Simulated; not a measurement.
Wanted: the native input for a run.

```
Task                : relaxation of cell and atoms
Functional          : PBEsol
Potentials or basis : all-electron LAPW, scalar-relativistic
Basis error allowed : 0.002 eV/atom
k mesh              : 8 × 8 × 8
Occupations         : fermi-dirac, width 0.05 eV
Spin                : no spin polarisation
Target pressure     : 20 GPa
```

CaF2 (Fluorite):

```xyz
3
Lattice="0.0000 2.7310 2.7310 2.7310 0.0000 2.7310 2.7310 2.7310 0.0000" Properties=species:S:1:pos:R:3 pbc="T T T"
Ca    0.0000    0.0000    0.0000
F     4.0965    4.0965    4.0965
F     1.3655    1.3655    1.3655
```

One way to write it, as run:

input.yaml

```yaml
crystal:
  lattice:
    - [0.0, 2.731, 2.731]
    - [2.731, 0.0, 2.731]
    - [2.731, 2.731, 0.0]
  atoms:
    - { symbol: Ca, position: [0.0, 0.0, 0.0] }
    - { symbol: F, position: [0.75, 0.75, 0.75] }
    - { symbol: F, position: [0.25, 0.25, 0.25] }
kpoints:
  mp_grid: { grid: [8, 8, 8] }
scf:
  occupations: { method: fermi_dirac, width: 0.05 }
hamiltonian:
  xc: pbesol
  pseudopotentials: { kind: all_electron, lapw: { basis_error: 0.002 } }
output:
  forces: true
  stress: true
relax:
  f_tol: 0.005
  max_steps: 60
  cell: { p_target: 20 }
```

Potentials or basis: all-electron LAPW, scalar-relativistic.

The run is started by

```console
$ dft run input.yaml --threads 2 --pin off --max-ram 8192MiB --backend cpu --events-out ev --progress --plain --runs-dir out
```

Results of the run:

```yaml
Relaxed_volume: 11.30 Å³/atom
Relaxed_cell: a = 3.633 Å, b = 3.633 Å, c = 3.633 Å, α = 60.00°, β = 60.00°, γ = 60.00°
Space_group_after_relaxing_to_0.05_Å: Fm-3m (No. 225)
Energy_change_on_relaxing_the_enthalpy_is_what_falls: +104.0 meV/atom
Ionic_steps: 6
Pressure_after_relaxing: 20.0 GPa
Band_gap_on_the_k_mesh: 8.23 eV
```

Caveat: the volume moved by over 15 %.

Wall time 7.2 s on 2 threads of Intel(R) Xeon(R) 6975P-C (Granite Rapids) (shared host), peak memory 0.32 GiB.
